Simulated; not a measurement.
**BaGaSnH under compression and expansion**

```yaml
crystal:
  lattice:
    - [4.59140, 0.00000, 0.00000]
    - [-2.29570, 3.97627, 0.00000]
    - [0.00000, 0.00000, 5.42570]
  atoms:
    - { symbol: Ba, position: [0.33333, 0.66667, 0.00000] }
    - { symbol: Ga, position: [0.00000, 0.00000, 0.58770] }
    - { symbol: Sn, position: [0.66667, 0.33333, 0.45940] }
    - { symbol: H, position: [0.00000, 0.00000, 0.90920] }
```

The cell comes from COD entry 4124025, which wasn't checked; take it as a given geometry.

No spin–orbit coupling, which matters for the heavy atoms here.

Methods: DFT, LDA, all-electron LAPW, scalar-relativistic; DFT, LDA, PAW with the program's default frozen-core files, scalar-relativistic.

For LAPW: a Γ-centred 6×6×5 k mesh, Fermi–Dirac smearing of 0.02 eV, basis error target 0.5 meV/atom, no spin polarisation. PAW takes a cutoff of 420 eV at this cell (files made with PBE, cores remade for this functional). The runs share mesh, smearing and spin set-up. Plane-wave (PAW) pressures include the program's estimate of the Pulay term.

The cell above is scaled evenly, with fractional coordinates and shape held.

```
V/V(cell)  V (Å³/atom)  P, LAPW (GPa)  P, PAW (GPa)  free energy over the lowest listed, PAW (meV/atom)
   0.9400       23.278          -1.36         -1.37                                                 0.0
   0.9600       23.773          -2.25         -2.26                                                 5.6
   0.9800       24.268          -3.03         -3.04                                                13.8
   0.9900       24.516          -3.39         -3.39                                                18.8
   1.0000       24.764          -3.72         -3.73                                                24.3
   1.0100       25.011          -4.03         -4.04                                                30.3
   1.0200       25.259          -4.33         -4.33                                                36.8
   1.0400       25.754          -4.86         -4.87                                                51.0
   1.0600       26.250          -5.33         -5.33                                                66.8
```

Time and hardware: 18 timed runs behind this (inputs of 4 atoms) took 8.6 s to 4.1 min of wall time each (median 88 s), on one thread of Arm Neoverse V1 or Arm Neoverse V2. Launch command: `dft run input.yaml --threads 1 --pin off --max-ram 4096MiB --backend cpu --events-out ev --progress --plain --runs-dir out`. The hosts were shared with other jobs. The program was a development build.
